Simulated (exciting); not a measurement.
# BiSb (R3m) in exciting: notebook, part 2 of 2

exciting sodium. The steps go on from the part before.

### 3 Single point, PBEsol

File input.xml:

```xml
<input>
  <title>BiSb</title>
  <structure speciespath="./" tshift="false">
    <crystal scale="1">
      <basevect>4.207089028269 2.428963982985 7.511943991724</basevect>
      <basevect>-4.207089028269 2.428963982985 7.511943991724</basevect>
      <basevect>0.000000000000 -4.857927965971 7.511943991724</basevect>
    </crystal>
    <species speciesfile="Bi.xml" rmt="2.3">
      <atom coord="0.231967490000 0.231967490000 0.231967490000"/>
    </species>
    <species speciesfile="Sb.xml" rmt="2.3">
      <atom coord="0.768031160000 0.768031160000 0.768031160000"/>
    </species>
  </structure>
  <groundstate do="fromscratch" ngridk="5 5 5" rgkmax="8" gmaxvr="14" lmaxapw="10" lmaxmat="10" lmaxvr="8" xctype="GGA_PBE_SOL" stype="Gaussian" swidth="0.00099223" nempty="10" ValenceRelativity="iora*" epsengy="1e-05" epspot="1e-05" maxscl="60" tforce="true" outputlevel="normal"/>
  <properties>
    <chargedensityplot>
      <plot3d>
        <box grid="24 24 24">
          <origin coord="0 0 0"/>
          <point coord="1 0 0"/>
          <point coord="0 1 0"/>
          <point coord="0 0 1"/>
        </box>
      </plot3d>
    </chargedensityplot>
    <elfplot>
      <plot3d>
        <box grid="24 24 24">
          <origin coord="0 0 0"/>
          <point coord="1 0 0"/>
          <point coord="0 1 0"/>
          <point coord="0 0 1"/>
        </box>
      </plot3d>
    </elfplot>
    <exccplot>
      <plot3d>
        <box grid="24 24 24">
          <origin coord="0 0 0"/>
          <point coord="1 0 0"/>
          <point coord="0 1 0"/>
          <point coord="0 0 1"/>
        </box>
      </plot3d>
    </exccplot>
  </properties>
</input>
```

Potentials or basis: all-electron LAPW+lo, shipped species files, valence relativity iora*.

On the command line:

```sh
> OMP_NUM_THREADS=1 exciting_smp
```

INFO.OUT:

```text
================================================================================
EXCITING SODIUM started
[... 10 lines left out ...]

 Lattice vectors (cartesian) :
      4.2070890283      2.4289639830      7.5119439917
     -4.2070890283      2.4289639830      7.5119439917
      0.0000000000     -4.8579279660      7.5119439917

 Reciprocal lattice vectors (cartesian) :
      0.7467378590      0.4311293039      0.2788086685
     -0.7467378590      0.4311293039      0.2788086685
      0.0000000000     -0.8622586078      0.2788086685

 Unit cell volume                           :     460.5813719586
 Brillouin zone volume                      :       0.5385589356

 Species :    1 (Bi)
     parameters loaded from                 :    Bi.xml
     name                                   :    bismuth
     nuclear charge                         :     -83.00000000
     electronic charge                      :      83.00000000
     atomic mass                            :  380947.92830000
     muffin-tin radius                      :       2.30000000
     # of radial points in muffin-tin       :     450

     atomic positions (lattice) :
       1 :   0.23196749  0.23196749  0.23196749

 Species :    2 (Sb)
     parameters loaded from                 :    Sb.xml
     name                                   :    antimony
     nuclear charge                         :     -51.00000000
     electronic charge                      :      51.00000000
     atomic mass                            :  221954.90190000
     muffin-tin radius                      :       2.30000000
     # of radial points in muffin-tin       :     400

     atomic positions (lattice) :
       1 :   0.76803116  0.76803116  0.76803116

 Total number of atoms per unit cell        :       2

 Spin treatment                             :    spin-unpolarised

 Number of Bravais lattice symmetries       :      12
 Number of crystal symmetries               :       6

 k-point grid                               :       5    5    5
 Total number of k-points                   :      35
 k-point set is reduced with crystal symmetries

 R^MT_min * |G+k|_max (rgkmax)              :       8.00000000
 Species with R^MT_min                      :       1 (Bi)
 Maximum |G+k| for APW functions            :       3.47826087
 Maximum |G| for potential and density      :      14.00000000

 G-vector grid sizes                        :      40    40    40
 Total number of G-vectors                  :   21315

 Maximum angular momentum used for
     APW functions                          :      10
     computing H and O matrix elements      :      10
     potential and density                  :       8
     inner part of muffin-tin               :       2

 Total nuclear charge                       :    -134.00000000
 Total electronic charge                    :     134.00000000
 Total core charge                          :     104.00000000
 Total valence charge                       :      30.00000000

 Number of empty states                     :      10
 Total number of valence states             :      26

 Maximum Hamiltonian size                   :     362
 Maximum number of plane-waves              :     334
 Total number of local-orbitals             :      28

 Exchange-correlation type                  :      22
     PBEsol, Phys. Rev. Lett. 100, 136406 (2008)
     Generalised gradient approximation (GGA)

 Smearing scheme                            :    Gaussian
 Smearing width                             :       0.00099223

 Using multisecant Broyden potential mixing
[... 16 lines left out ...]
+ SCF iteration number :    1                                                  +
++++++++++++++++++++++++++++++++++++++++++++++++++++++++++++++++++++++++++++++++
 Total energy                               :    -28050.20695785
 _______________________________________________________________
 Fermi energy                               :         0.22447202
 Kinetic energy                             :     32079.62445427
 Coulomb energy                             :    -59569.07412598
 Exchange energy                            :      -551.91387525
 Correlation energy                         :        -8.84341089

 DOS at Fermi energy (states/Ha/cell)       :         0.00000000

 Electron charges :
     core                                   :       104.00000000
     core leakage                           :         0.01198547
     valence                                :        30.00000000
     interstitial                           :         6.10441665
     charge in muffin-tin spheres :
                  atom     1    Bi          :        79.70872343
                  atom     2    Sb          :        48.18685992
     total charge in muffin-tins            :       127.89558335
     total charge                           :       134.00000000
[... 414 lines left out ...]
 Electron charges :
     core                                   :       104.00000000
     core leakage                           :         0.01181158
     valence                                :        30.00000000
     interstitial                           :         6.09044683
     charge in muffin-tin spheres :
                  atom     1    Bi          :        79.78174526
                  atom     2    Sb          :        48.12780791
     total charge in muffin-tins            :       127.90955317
     total charge                           :       134.00000000

 Estimated fundamental gap                  :         0.01192648
        valence-band maximum at   34      0.8000  0.8000  0.6000
     conduction-band minimum at    4      0.6000  0.0000  0.0000

 RMS change in effective potential (target) :  0.209763E-08  ( 0.100000E-04)
 Absolute change in total energy   (target) :  0.176761E-05  ( 0.100000E-04)
 Charge distance                   (target) :  0.756326E-09  ( 0.100000E-04)
 Abs. change in max-nonIBS-force   (target) :  0.822192E-07  ( 0.500000E-04)

++++++++++++++++++++++++++++++++++++++++++++++++++++++++++++++++++++++++++++++++
| Convergency criteria checked for the last 2 iterations                       +
| Convergence targets achieved. Performing final SCF iteration                 +
++++++++++++++++++++++++++++++++++++++++++++++++++++++++++++++++++++++++++++++++
 Total energy                               :    -28056.66032553
 _______________________________________________________________
 Fermi energy                               :         0.21254929
 Kinetic energy                             :     32074.32244372
 Coulomb energy                             :    -59570.16474386
 Exchange energy                            :      -551.97365683
 Correlation energy                         :        -8.84436856

 DOS at Fermi energy (states/Ha/cell)       :         0.00000000

 Electron charges :
     core                                   :       104.00000000
     core leakage                           :         0.01181158
     valence                                :        30.00000000
     interstitial                           :         6.09044683
     charge in muffin-tin spheres :
                  atom     1    Bi          :        79.78174525
                  atom     2    Sb          :        48.12780791
     total charge in muffin-tins            :       127.90955317
     total charge                           :       134.00000000

 Estimated fundamental gap                  :         0.01192648
        valence-band maximum at   34      0.8000  0.8000  0.6000
     conduction-band minimum at    3      0.4000  0.0000  0.0000

++++++++++++++++++++++++++++++++++++++++++++++++++++++++++++++++++++++++++++++++
+ Self-consistent loop stopped                                                 +
++++++++++++++++++++++++++++++++++++++++++++++++++++++++++++++++++++++++++++++++
 STATE.OUT is written

--------------------------------------------------------------------------------
- Writing atomic positions and forces                                          -
--------------------------------------------------------------------------------

 Atomic positions (lattice) :
 atom     1  Bi  :     0.23196749    0.23196749    0.23196749
 atom     2  Sb  :     0.76803116    0.76803116    0.76803116

 Total atomic forces including IBS (cartesian) :
 atom     1  Bi  :    -0.00000000    0.00000000   -0.00030110
 atom     2  Sb  :     0.00000000   -0.00000000    0.00030110

 Atomic force components including IBS (cartesian) :
 atom     1  Bi  :    -0.00000000    0.00000000   -0.02621176   HF force
                 :    -0.00000000    0.00000000   -0.37126124   core correction
                 :     0.00000000   -0.00000000    0.39717190   IBS correction
 atom     2  Sb  :     0.00000000   -0.00000000    0.02621176   HF force
                 :     0.00000000   -0.00000000    0.37126124   core correction
                 :    -0.00000000    0.00000000   -0.39717190   IBS correction

********************************************************************************
* Groundstate module stopped                                                   *
********************************************************************************

================================================================================
| EXCITING SODIUM stopped                                                      =
================================================================================
```

It took 2.6 min on 1 thread of Arm Neoverse V1, shared host; peak memory 0.16 GiB.

Results:

| Property | Result |
| --- | --- |
| Free energy | -763460.6209 eV |
| Largest force | 0.015 eV/Å |
| Band gap on the k mesh | 0.32 eV, indirect (least direct gap 0.62 eV) |
| All electrons inside the program's atomic spheres | Bi 79.78; Sb 48.13 (radii Bi 2.3, Sb 2.3 bohr) |

Forces in eV/Å, atoms in the order of the input:
```
Bi   0.000  0.000 -0.015
Sb   0.000  0.000  0.015
```

Levels at points of the mesh, in eV from the valence-band top:
| k point | band 13 | band 14 | band 15 | band 16 | band 17 | band 18 |
| --- | --- | --- | --- | --- | --- | --- |
| (0.00, 0.00, 0.00) | -1.63 | -1.22 | -1.22 | 2.26 | 2.87 | 2.87 |

Caveat: rgkmax is low for these elements, so energy differences scatter by about 1 meV per atom; spin-orbit coupling is left out, which as a rule narrows the gap of such compounds by several tenths of an eV; an odd mesh through Γ misses points on the zone boundary, where band edges often lie.

### 4 For comparison

An earlier run on the cell as given: functional PBEsol; potentials or basis all-electron LAPW+lo, shipped species files, valence relativity iora*; rgkmax 9; k mesh 7 × 7 × 7; occupations fermi-dirac, width 0.05 eV; no spin polarisation.

* Largest force: 0.075 eV/Å
* Band gap on the k mesh: 0.28 eV, indirect (least direct gap 0.67 eV)
* All electrons inside the program's atomic spheres: Bi 79.79; Sb 48.13 (radii Bi 2.3, Sb 2.3 bohr)

### 5 The runs side by side

| k mesh | smearing | outputlevel | rgkmax | gap on the mesh (eV) | largest force (eV/Å) |
| --- | --- | --- | --- | --- | --- |
| 5 × 5 × 5, shifted | gaussian 0.01 eV | low | 8 | 0.32 | 0.02 |
| 5 × 5 × 5 | gaussian 0.027 eV | normal | 8 | 0.32 | 0.02 |
| 7 × 7 × 7 | fermi-dirac 0.05 eV | - | 9 | 0.28 | 0.08 |

Alike in all rows: task single point; level PBEsol; potentials or basis all-electron LAPW+lo, shipped species files, valence relativity iora*; no spin polarisation; cell as given.

On the cell as given the gap runs from 0.28 eV (PBEsol) to 0.32 eV (PBEsol); the meshes differ, which moves gaps too.

Caveats: spin-orbit coupling is left out, which as a rule narrows the gap of such compounds by several tenths of an eV; an odd mesh through Γ misses points on the zone boundary, where band edges often lie; rgkmax is low for these elements, so energy differences scatter by about 1 meV per atom (some runs).

Compare energies only between runs with the same functional and basis.
